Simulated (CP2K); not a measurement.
The system is TiPd.

```xyz
2
Lattice="3.1800 0.0000 0.0000 0.0000 3.1800 0.0000 0.0000 0.0000 3.1800" Properties=species:S:1:pos:R:3 pbc="T T T"
Pd    0.0000    0.0000    0.0000
Ti    1.5900    1.5900    1.5900
```

Base run:

```yaml
Program: CP2K 2026.2
Functional: RPBE
Potentials_or_basis: POTENTIAL_UZH Pd GTH-PBE-q18, Ti GTH-PBE-q12; TZVP-MOLOPT-PBE-GTH basis
Density_cutoff: 6803 eV
k_mesh: 8 × 8 × 8
Occupations: gaussian, width 0.02 eV
Spin: no spin polarisation
```

Its results: band gap on the k mesh none (metal or under the smearing width); pressure 3.9 GPa.

Q: The run is repeated on the same cell with these changes: functional from RPBE to PBE; ngrids from 5 to 4. What comes out?

A: Band gap on the k mesh none (metal or under the smearing width); pressure 0.3 GPa.

Caveats: the basis of atomic orbitals isn't converged, which shifts pressures, moduli and gaps; the potentials were made for another functional, which shifts forces and pressure (some runs).

Wall times with 2 atoms in the input: RPBE single point, 70 s; PBE single point, 74 s. They ran on one thread of Arm Neoverse V2. Launch command: `OMP_NUM_THREADS=1 cp2k.psmp -i tipd_scf.inp -o tipd_scf.out`. Each time covers all that its run computed. The hosts were shared with other jobs, which can slow a run.
